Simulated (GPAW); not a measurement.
# Ti3AlN (Pm-3m) in GPAW: Fermi surface with LDA

Aim: the Fermi surface of Ti3AlN with LDA.

All numbers are computed with GPAW 26.7.0; they aren't measurements. Logs are shortened: lines on timing, memory, paths and dates and some standing lists are left out, and cuts for length are marked. The log counts tension as positive stress, the text compression.

### 1 The structure

Symmetry: Pm-3m, No. 221, cubic system. Conventional cell: a = 4.117 Å, b = 4.117 Å, c = 4.117 Å, α = 90.00°, β = 90.00°, γ = 90.00°. Around Ti (site symmetry 4/mmm) lie 2 N at 2.06 Å. Around Al (site symmetry m-3m) lie 12 Ti at 2.91 Å. Around N (site symmetry m-3m) lie 6 Ti at 2.06 Å.

The cell comes from a database or a generator and needn't be the stable form of this composition.

### 2 Fermi surface, LDA

Contents of run.py:

```python
import json
import numpy as np
from ase import Atoms
from ase.dft.bandgap import bandgap
from ase.io import write
from ase.units import GPa
from gpaw import GPAW, PW, setup_paths

setup_paths.insert(0, '.')

atoms = Atoms(['Ti', 'Ti', 'Ti', 'Al', 'N'],
              cell=[[4.1170085867, 0.0, 0.0],
                    [0.0, 4.1170085867, 0.0],
                    [0.0, 0.0, 4.1170085867]],
              scaled_positions=[[0.0, 0.5, 0.5],
                                [0.5, 0.5, 0.0],
                                [0.5, 0.0, 0.5],
                                [0.0, 0.0, 0.0],
                                [0.5, 0.5, 0.5]],
              pbc=True)

calc = GPAW(mode=PW(680),
            xc='LDA',
            kpts={'size': (4, 4, 4), 'gamma': True},
            occupations={'name': 'fermi-dirac', 'width': 0.01},
            nbands=41,
            convergence={'density': 1e-05, 'energy': 1e-05},
            maxiter=150,
            txt='gpaw.txt')
atoms.calc = calc
energy = atoms.get_potential_energy()
forces = atoms.get_forces()
stress = atoms.get_stress()
calc.write('gs.gpw')
write('result.traj', atoms)
print(f'Energy: {energy:.6f} eV')
print('Forces (eV/A):')
print(forces.round(4))
print('Stress (GPa):', (stress / GPa).round(3))
print('Fermi level:', round(calc.get_fermi_level(), 4), 'eV')
print(f'Gap: {bandgap(calc)[0]:.4f} eV, direct: {bandgap(calc, direct=True)[0]:.4f} eV')

size = (6, 6, 6)
dense = calc.fixed_density(kpts={'size': size, 'gamma': True}, update_fermi_level=True,
                           convergence={'bands': 'CBM+2.0', 'eigenstates': 1e-7}, txt='dense.txt')
ef = dense.get_fermi_level()
index = np.round(dense.get_bz_k_points() * size).astype(int) % size
recip = 2 * np.pi * atoms.cell.reciprocal()
sheets = []
for s, e_kn in enumerate(dense.eigenvalues()):
    for n in range(e_kn.shape[1] - 2):
        if e_kn[:, n].min() < ef < e_kn[:, n].max():
            e = np.empty(size)
            e[tuple(index.T)] = e_kn[dense.get_bz_to_ibz_map(), n] - ef
            de = np.array([(np.roll(e, -1, c) - np.roll(e, 1, c)) * size[c] / 2 for c in range(3)])
            v = np.linalg.norm(np.einsum('vc,cxyz->vxyz', np.linalg.inv(recip), de), axis=0)
            w = np.exp(-(e / 0.1)**2) / (0.1 * np.pi**0.5)
            sheets.append({'spin': s, 'band': n, 'filled': (e < 0).mean(), 'dos': w.mean(), 'bottom': e.min(), 'top': e.max(),
                           'velocity': (w * v).sum() / w.sum() * 1.519267e5, 'slice': e[:, :, 0].round(3).tolist()})
            print(f'spin {s} band {n}: filled share {sheets[-1]["filled"]:.3f}, from {e.min():.3f} to {e.max():.3f} eV,',
                  f'{w.mean():.3f} states/eV, mean velocity {sheets[-1]["velocity"]:.3e} m/s')
print('Fermi level on the dense mesh:', round(ef, 4), 'eV,', len(sheets), 'sheets')
json.dump({'ef': ef, 'sheets': sheets}, open('fermi.json', 'w'))
```

Potentials or basis: PAW data sets generated in the run's folder for this functional, pw.

The run is started by

```
$ gpaw-setup -f LDA Al N Ti
$ OMP_NUM_THREADS=1 python run.py
```

gpaw.txt:

```text
__  _  _
 | _ |_)|_||  |
 |__||  | ||/\| - 26.7.0

Input parameters:
  mode=PW(ecut=680.0),
  convergence={'density': 1e-05, 'energy': 1e-05},
  kpts=MonkhorstPack(size=(4, 4, 4), gamma=True),
  maxiter=150,
  nbands=41,
  occupations=Occupations(name='fermi-dirac', width=0.01),
  xc=XC(name='LDA')

Diagonalizing LCAO Hamiltonian
Converting LCAO to pw mode
    .---------.
   /|         |
  / |         |
 *  |         |
 | Ti   N     |
 |  .-Ti------.
 | /    Ti   /
 |/         /
 Al--------*

Atoms  # Å, Bohr magnetons
|   | symbol |        x |        y |        z |    initial magnetic moments |
|---|--------|----------|----------|----------|-----------------------------|
| 0 |     Ti | 0.000000 | 2.058504 | 2.058504 | ( 0.0000,  0.0000,  0.0000) |
| 1 |     Ti | 2.058504 | 2.058504 | 0.000000 | ( 0.0000,  0.0000,  0.0000) |
| 2 |     Ti | 2.058504 | 0.000000 | 2.058504 | ( 0.0000,  0.0000,  0.0000) |
| 3 |     Al | 0.000000 | 0.000000 | 0.000000 | ( 0.0000,  0.0000,  0.0000) |
| 4 |      N | 2.058504 | 2.058504 | 2.058504 | ( 0.0000,  0.0000,  0.0000) |

Unit cell  # Å
| periodic |        x |        y |        z |  lengths |    angles |
|----------|----------|----------|----------|----------|-----------|
|      yes | 4.117009 | 0.000000 | 0.000000 | 4.117009 | 90.000000 |
|      yes | 0.000000 | 4.117009 | 0.000000 | 4.117009 | 90.000000 |
|      yes | 0.000000 | 0.000000 | 4.117009 | 4.117009 | 90.000000 |

Number of symmetries: 48
Symmetry operations  # r_c * U_cc + t_c -> r_c
|    | kind |            matrix            |
|----|------|------------------------------|
|  0 |  E   |  1, 0, 0,  0, 1, 0,  0, 0, 1 |
|  1 |  σ   |  1, 0, 0,  0, 1, 0,  0, 0,-1 |
|  2 |  σ   |  1, 0, 0,  0, 0, 1,  0, 1, 0 |
|  3 |  C4  |  1, 0, 0,  0, 0, 1,  0,-1, 0 |
|  4 |  C4  |  1, 0, 0,  0, 0,-1,  0, 1, 0 |
|  5 |  σ   |  1, 0, 0,  0, 0,-1,  0,-1, 0 |
|  6 |  σ   |  1, 0, 0,  0,-1, 0,  0, 0, 1 |
|  7 |  C2  |  1, 0, 0,  0,-1, 0,  0, 0,-1 |
|  8 |  σ   |  0, 1, 0,  1, 0, 0,  0, 0, 1 |
|  9 |  C2  |  0, 1, 0,  1, 0, 0,  0, 0,-1 |
| 10 |  C3  |  0, 1, 0,  0, 0, 1,  1, 0, 0 |
| 11 |  S6  |  0, 1, 0,  0, 0, 1, -1, 0, 0 |
| 12 |  S6  |  0, 1, 0,  0, 0,-1,  1, 0, 0 |
| 13 |  C3  |  0, 1, 0,  0, 0,-1, -1, 0, 0 |
| 14 |  C4  |  0, 1, 0, -1, 0, 0,  0, 0, 1 |
| 15 |  S4  |  0, 1, 0, -1, 0, 0,  0, 0,-1 |
| 16 |  C3  |  0, 0, 1,  1, 0, 0,  0, 1, 0 |
| 17 |  S6  |  0, 0, 1,  1, 0, 0,  0,-1, 0 |
| 18 |  σ   |  0, 0, 1,  0, 1, 0,  1, 0, 0 |
| 19 |  C4  |  0, 0, 1,  0, 1, 0, -1, 0, 0 |
| 20 |  C2  |  0, 0, 1,  0,-1, 0,  1, 0, 0 |
| 21 |  S4  |  0, 0, 1,  0,-1, 0, -1, 0, 0 |
| 22 |  S6  |  0, 0, 1, -1, 0, 0,  0, 1, 0 |
| 23 |  C3  |  0, 0, 1, -1, 0, 0,  0,-1, 0 |
| 24 |  S6  |  0, 0,-1,  1, 0, 0,  0, 1, 0 |
| 25 |  C3  |  0, 0,-1,  1, 0, 0,  0,-1, 0 |
| 26 |  C4  |  0, 0,-1,  0, 1, 0,  1, 0, 0 |
| 27 |  σ   |  0, 0,-1,  0, 1, 0, -1, 0, 0 |
| 28 |  S4  |  0, 0,-1,  0,-1, 0,  1, 0, 0 |
| 29 |  C2  |  0, 0,-1,  0,-1, 0, -1, 0, 0 |
| 30 |  C3  |  0, 0,-1, -1, 0, 0,  0, 1, 0 |
| 31 |  S6  |  0, 0,-1, -1, 0, 0,  0,-1, 0 |
| 32 |  C4  |  0,-1, 0,  1, 0, 0,  0, 0, 1 |
| 33 |  S4  |  0,-1, 0,  1, 0, 0,  0, 0,-1 |
| 34 |  S6  |  0,-1, 0,  0, 0, 1,  1, 0, 0 |
| 35 |  C3  |  0,-1, 0,  0, 0, 1, -1, 0, 0 |
| 36 |  C3  |  0,-1, 0,  0, 0,-1,  1, 0, 0 |
| 37 |  S6  |  0,-1, 0,  0, 0,-1, -1, 0, 0 |
| 38 |  σ   |  0,-1, 0, -1, 0, 0,  0, 0, 1 |
| 39 |  C2  |  0,-1, 0, -1, 0, 0,  0, 0,-1 |
| 40 |  σ   | -1, 0, 0,  0, 1, 0,  0, 0, 1 |
| 41 |  C2  | -1, 0, 0,  0, 1, 0,  0, 0,-1 |
| 42 |  C2  | -1, 0, 0,  0, 0, 1,  0, 1, 0 |
| 43 |  S4  | -1, 0, 0,  0, 0, 1,  0,-1, 0 |
| 44 |  S4  | -1, 0, 0,  0, 0,-1,  0, 1, 0 |
| 45 |  C2  | -1, 0, 0,  0, 0,-1,  0,-1, 0 |
| 46 |  C2  | -1, 0, 0,  0,-1, 0,  0, 0, 1 |
| 47 |  i   | -1, 0, 0,  0,-1, 0,  0, 0,-1 |

BZ-sampling:
  Number of BZ points: 64
  Number of IBZ points: 10

  Monkhorst-Pack size: [4, 4, 4]
  Monkhorst-Pack shift: [0.125, 0.125, 0.125]

K-points  # in reciprocal-cell coordinates
|   |                                coordinates |     weight |
|---|--------------------------------------------|------------|
| 0 | (  0.00000000,   0.00000000,   0.00000000) | 0.01562500 |
| 1 | (  0.25000000,   0.00000000,   0.00000000) | 0.09375000 |
| 2 | (  0.25000000,   0.25000000,   0.00000000) | 0.18750000 |
| 3 | (  0.25000000,   0.25000000,   0.25000000) | 0.12500000 |
| 4 | (  0.50000000,   0.00000000,   0.00000000) | 0.04687500 |
| 5 | (  0.50000000,   0.25000000,   0.00000000) | 0.18750000 |
| 6 | (  0.50000000,   0.25000000,   0.25000000) | 0.18750000 |
| 7 | (  0.50000000,   0.50000000,   0.00000000) | 0.04687500 |
| 8 | (  0.50000000,   0.50000000,   0.25000000) | 0.09375000 |
| 9 | (  0.50000000,   0.50000000,   0.50000000) | 0.01562500 |

Plane wave coefficients: 2832
Cutoff: 680.0 eV

Spin-components: 1 (collinear spins)
Bands:           41
Projectors:      28
Spin-degeneracy: 2
Datatype:        complex128

Parallelization:
  kpt:    1
  domain: 1
  band:   1

Density:
  Valence electrons: 44.0
  Components: 1
  Grid points: [25 25 25]
  Charge: 0.0  # |e|

Potential:
  Grid points: [25 25 25]

species:
  Ti:
    name:    Titanium
    Z:       22.0
    valence: 12
    core:    10
    charge:  0.0  # [|e|]
    compensation charges:
      type: gauss
      rc: 0.38  # [Å]
      lmax: 2
    cutoffs:
      filter: 2.23  # [Å]
      core: 1.02  # [Å]
    projectors
    | kind |    occ | energy [eV] | rcut [Å] |
    |------|--------|-------------|----------|
    |   3s |  2.000 |     -62.257 |    1.270 |
    |   4s |  2.000 |      -4.593 |    1.270 |
    |   3p |  6.000 |     -38.791 |    1.058 |
    |   4p |  0.000 |      -1.536 |    1.058 |
    |   3d |  2.000 |      -4.463 |    1.058 |
    |    d |        |      22.748 |    1.058 |

    Using partial waves for Ti as LCAO basis

  Al:
    name:    Aluminium
    Z:       13.0
    valence: 3
    core:    10
    charge:  0.0  # [|e|]
    compensation charges:
      type: gauss
      rc: 0.34  # [Å]
      lmax: 2
    cutoffs:
      filter: 1.91  # [Å]
      core: 2.36  # [Å]
    projectors
    | kind |    occ | energy [eV] | rcut [Å] |
    |------|--------|-------------|----------|
    |   3s |  2.000 |      -7.829 |    1.085 |
    |   3p |  1.000 |      -2.783 |    1.085 |
    |    s |        |      19.382 |    1.085 |
    |    p |        |      24.428 |    1.085 |
    |    d |        |       0.000 |    1.085 |

    Using partial waves for Al as LCAO basis

  N:
    name:    Nitrogen
    Z:       7.0
    valence: 5
    core:    2
    charge:  0.0  # [|e|]
    compensation charges:
      type: gauss
      rc: 0.18  # [Å]
      lmax: 2
    cutoffs:
      filter: 1.11  # [Å]
      core: 0.96  # [Å]
    projectors
    | kind |    occ | energy [eV] | rcut [Å] |
    |------|--------|-------------|----------|
    |   2s |  2.000 |     -18.420 |    0.603 |
    |   2p |  3.000 |      -7.237 |    0.529 |
    |    s |        |       8.791 |    0.603 |
    |    p |        |      19.974 |    0.529 |
    |    d |        |       0.000 |    0.577 |

    Using partial waves for N as LCAO basis

Reference energy: -77571.142916  # eV

eigensolver:
  PPCG
  Converge bands: occupied
  niter=2

density mixing:
  MSR1-Mixer
  Pratt-step length: 0.05
  Maximum mixing coefficient: 0.75
  Old densities: 10
  SVD Regularization: 0.005
  Good broyden scale: 1.0
  Trust region scale: 1.0
  Backstep threshold: 4.0
  History deletion threshold: 6.0
  Fourier metric: weight=20.0, sigma=0.015

occupation numbers:
  Fermi-Dirac:
    width: 0.0100  # eV

poisson solver:
  ecut: 5440.0  # eV

xc functional:
  name: None

convergence criteria:
- Maximum integral of absolute [dens]ity change: 1e-05 electrons / valence electron
- Maximum [total energy] change in last 3 cyles: 1e-05 eV / valence electron
- Maximum integral of absolute [eigenst]ate change: 4e-08 eV^2 / valence electron
maximum number of iterations: 150

SCF iterations
|iter     | |      energy | eigst |  dens |
|---------|-|-------------|-------|-------|
|iter:   1| |  -43.702258 | +0.20 |       |
|iter:   2| |  -42.863321 | -1.73 | -1.16 |
|iter:   3| |  -41.169385 | -0.75 | -1.20 |
|iter:   4| |  -41.006905 | -1.84 | -1.61 |
|iter:   5| |  -41.004701 | -2.89 | -1.94 |
|iter:   6| |  -41.009697 | -3.34 | -2.23 |
|iter:   7| |  -41.009289 | -4.02 | -2.88 |
|iter:   8| |  -41.009243 | -5.27 | -3.33 |
|iter:   9| |  -41.009245c| -6.87 | -4.17 |
|iter:  10| |  -41.009245c| -8.01c| -4.70 |
|iter:  11| |  -41.009245c| -8.74c| -5.52c|

Converged in 11 steps
Energy contributions relative to reference atoms: (reference = -77571.142916)

Energy contributions:
  Kinetic:          32.628306
  Coulomb:         -31.281324
  Zero:             -0.013516
  External:          0.000000
  Xc:              -42.340964
  Entropy:          -0.003492
  Spinorbit:         0.000000
  ----------------------------
  Free energy:     -41.010991
  Extrapolated:    -41.009245

dipole moment: (-20.231218, -20.231218, -20.231218)  # |e|*Ang

Fermi level: 9.043
Eigenvalues  # (at kpt = [0.000, 0.000, 0.000])
| band index |      eig [eV] | occ [0-2] |
|------------|---------------|-----------|
|          0 |       -47.501 |     2.000 |
|        ... |               |           |
|         14 |         5.214 |     2.000 |
|         15 |         5.214 |     2.000 |
|         16 |         5.214 |     2.000 |
|         17 |         6.912 |     2.000 |
|         18 |         6.912 |     2.000 |
|         19 |         7.163 |     2.000 |
[... 8 lines left out ...]
|         28 |        11.002 |     0.000 |
|         29 |        11.002 |     0.000 |
|        ... |               |           |
|         40 |        21.384 |     0.000 |

No gap
No difference between direct/indirect transitions

Forces  # eV/Ang
|        x |        y |       z |
|----------|----------|---------|
|  0.00000 |  0.00000 | 0.00000 |  # Ti   0
| -0.00000 | -0.00000 | 0.00000 |  # Ti   1
|  0.00000 |  0.00000 | 0.00000 |  # Ti   2
| -0.00000 |  0.00000 | 0.00000 |  # Al   3
| -0.00000 | -0.00000 | 0.00000 |  # N    4

Stress tensor  # eV/Ang^3
|        x |        y |        z |
|----------|----------|----------|
| 0.054411 | 0.000000 | 0.000000 |
| 0.000000 | 0.054411 | 0.000000 |
| 0.000000 | 0.000000 | 0.054411 |

# Writing to gs.gpw (mode='')
```

It took 50 s on 1 thread of Arm Neoverse V1, shared host; peak memory 0.28 GiB.

What came out:

```
Free energy            : -41.0110 eV
Pressure               : -8.7 GPa
Band gap on the k mesh : none (metal or under the smearing width)
```

Levels at points of the mesh, in eV from the Fermi level:
```tsv
k point	band 19	band 20	band 21	band 22	band 23	band 24	band 25	band 26
(0.00, 0.00, 0.00)	-2.13	-1.88	-1.88	-1.88	1.14	1.14	1.14	1.58
(0.50, 0.00, 0.00)	-1.83	-1.83	-1.39	-0.84	0.41	0.42	1.26	1.26
(0.50, 0.50, 0.00)	-2.88	-1.93	-0.14	-0.14	0.09	0.09	0.66	1.12
(0.50, 0.50, 0.50)	-1.68	-1.68	-0.46	-0.46	-0.46	0.17	0.17	0.17
```

Caveat: the k mesh is coarse (spacing up to 0.38 Å⁻¹), so the values aren't converged; the cutoff is short for stress and forces, so pressures can be off by a GPa or more.
